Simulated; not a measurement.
Relaxed bulk TaN, space group P-6m2 (No. 187):

```
Ta N
1.0
     2.92399    0.00000    0.00000
    -1.46199    2.53225    0.00000
     0.00000    0.00000    2.87073
Ta N
1 1
Direct
  0.33333 0.66667 0.50000
  0.00000 0.00000 0.00000
```

Method: DFT PBEsol, scalar-relativistic, plane waves, PAW. Cutoff 420 eV, k spacing 0.19 to 0.25 Å⁻¹, dipole correction; no spin polarisation.

Slabs with different planes and terminations (top/bottom plane) are cut from it in 1×1 cells and relaxed. Each holds whole formula units counted by Ta and an excess Δn of N (negative: a deficit); ΔE is its energy over those formula units in the bulk and the excess in the standard state of N. The formation energy of TaN is -2.674 eV a formula unit (uncorrected), so Δμ(N) runs from -2.674 eV to 0 if no other compound intervenes.

```
                  slab A (Å²)  Δn(N)  ΔE (eV)
   (210) Ta/N, Ta12N12   22.21      0    9.377
(201) TaN/TaN, Ta10N10   18.35      0    7.465
     (100) Ta/N, Ta5N5    8.39      0    3.181
  (110) TaN/TaN, Ta8N8   14.54      0    6.312
     (100) N/Ta, Ta5N5    8.39      0    6.493
    (001) Ta/Ta, Ta5N4    7.40  -1.00    5.839
     (101) Ta/N, Ta6N6   11.19      0    6.845
     (101) N/Ta, Ta6N6   11.19      0    4.761
```

Q: Work out each slab's surface energy at the N-rich and N-poor ends.

A: γ = [ΔE − Δn·Δμ(N)]/(2A) × 16.02 J/m² per eV/Å², the mean of both faces:

```
                  slab N-rich (J/m²) N-poor (J/m²)
   (210) Ta/N, Ta12N12           3.38           3.38
(201) TaN/TaN, Ta10N10           3.26           3.26
     (100) Ta/N, Ta5N5           3.04           3.04
  (110) TaN/TaN, Ta8N8           3.48           3.48
     (100) N/Ta, Ta5N5           6.20           6.20
    (001) Ta/Ta, Ta5N4           6.32           3.43
     (101) Ta/N, Ta6N6           4.90           4.90
     (101) N/Ta, Ta6N6           3.41           3.41
```

Q: Does the lowest surface change with the conditions?

A: No: among these slabs (100) Ta/N, Ta5N5 is lowest at both ends, and since each γ is a straight line in Δμ, throughout the range.

Only the planes named were cut, so another facet can lie lower still. Reconstructions in larger cells weren't sought.

The reference crystal is a form of TaN, which isn't its usual structure.

Run times: 25 of the runs behind this took 1.2 s to 20 min of wall time each (median 92 s), on 1 to 4 threads of various AMD EPYC, Arm Neoverse and Intel Xeon processors (where recorded). For example: PBEsol single point (14 runs, 2 to 24 atoms), 1.9 s to 4.1 min each on 1 to 2 threads; PBEsol cell relaxation (2 atoms), 2.6 min on one thread; PBEsol relaxation (8 runs, 9 to 24 atoms), 74 s to 20 min each on 1 to 2 threads. Launch command of the longest: `dft run input.yaml --threads 1 --pin off --max-ram 2560MiB --backend cpu --events-out ev --progress --plain --runs-dir out`. Each time covers all that its run computed. Some hosts were shared with other jobs. The program was a development build.
